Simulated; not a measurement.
# CrB4 (Immm): zero-pressure volume and bulk modulus with RPBE

The task here is to estimate one member of a computed series from the others.

Computed with an electronic-structure code (DFT RPBE, scalar-relativistic, plane waves, PAW, unless a step's input says otherwise).

2 further runs of the same task are left out: 1 that didn't finish, 1 set aside as unsound or not needed. Runs told in other sessions of the task aren't counted.

## Starting point

Symmetry: Immm, No. 71, orthorhombic system. The conventional cell has a = 2.859 Å, b = 4.761 Å, c = 5.495 Å, α = 90.00°, β = 90.00°, γ = 90.00°. Cr (site symmetry mmm) has 12 B at 2.10 to 2.21 Å in its first shell of neighbours. B (site symmetry m) is surrounded by 4 B at 1.73 to 1.86 Å and 3 Cr at 2.10 to 2.21 Å.

Structure file:

```
CELL_PARAMETERS angstrom
-1.42972 2.38040 2.74727
1.42972 -2.38040 2.74727
1.42972 2.38040 -2.74727
ATOMIC_POSITIONS crystal
Cr 0.00000 0.00000 0.00000
B 0.85339 0.65777 0.19562
B 0.14661 0.34223 0.80438
B 0.53785 0.34223 0.19562
B 0.46215 0.65777 0.80438
```

An earlier run on this cell at PBE gave -2.20 GPa at 7.480 Å³/atom (10×10×10 mesh), a metal on this mesh, no moment left.

Set-up of the first run:

input.yaml reads:

```yaml
crystal:
  lattice:
    - [-1.4297201046, 2.3803957518, 2.7472749757]
    - [1.4297201046, -2.3803957518, 2.7472749757]
    - [1.4297201046, 2.3803957518, -2.7472749757]
  atoms:
    - { symbol: Cr, position: [0.0, 0.0, 0.0], spin: 0.05 }
    - { symbol: B, position: [0.8533850912, 0.6577693018, 0.1956157894] }
    - { symbol: B, position: [0.1466149088, 0.3422306982, 0.8043842106] }
    - { symbol: B, position: [0.5378464876, 0.3422306982, 0.1956157894] }
    - { symbol: B, position: [0.4621535124, 0.6577693018, 0.8043842106] }
basis:
  ecutwfc: 420
  ecutrho_ratio: 4
kpoints:
  mp_grid: { grid: [10, 10, 10] }
hamiltonian:
  xc: rpbe
scf:
  occupations: { method: gaussian, width: 0.05 }
output:
  forces: true
  stress: true
  eigenvalues: true
  populations: true
magnetization:
  spin_polarized: true
relax:
  f_tol: 0.02
  max_steps: 40
  cell: { stress_tol: 0.2, fix: [volume] }
checkpoint:
  read: start.run
  write: ck
  compress: false
  write_wavefunctions: false
  write_every: 100000
```

start.run holds the state of a PBE run on this cell.

Command:

```
dft run input.yaml --threads 4 --pin off --max-ram 8192MiB --backend cpu --events-out ev --progress --plain --runs-dir out
```

Among the steps run: At the given cell; Stepping to 7.595 Å³/atom; Stepping to 7.545 Å³/atom; Volume × 0.98 of the new zero; Volume × 1.02 of the new zero; Volume × 0.96 of the new zero; Volume × 1.04 of the new zero.

One of the session's tables, all rows but one given; the rest of the session is left out.

It belongs to the step «Energy and pressure against volume». 

| volume (Å³/atom) | energy (meV/atom) | pressure (GPa) |
| --- | --- | --- |
| 7.243 | 10.41 | 11.46 |
| 7.394 | 2.51 | 5.45 |
| 7.545 | 0.00 | -0.01 |
| 7.696 | ? | ? |
| 7.847 | 9.21 | -9.41 |

Q: Estimate the row for volume (Å³/atom) = 7.696 from the others.

Worked estimate for «energy (meV/atom)». A straight line through the neighbours (7.545, 0.00) and (7.847, 9.21) gives 0.00 + (9.21 − 0.00) × (7.696 − 7.545) / (7.847 − 7.545) = 4.60; a parabola fitted to 3 rows on both sides gives 2.23.

The run gave: energy (meV/atom): 2.39; pressure (GPa): -4.96. In «energy (meV/atom)» the line misses by +2.21 and the parabola by -0.16.

To keep in mind: Warnings in the runs' records: seeded moment not kept.

Wall times with 5 atoms in the input, where recorded: PBE fixed-volume relaxation, 16 s; RPBE fixed-volume relaxation (7 runs), 11 to 24 s each. They ran on 4 threads of Arm Neoverse V2. This isn't a like-for-like benchmark. The hosts were shared, and the program was a development build.
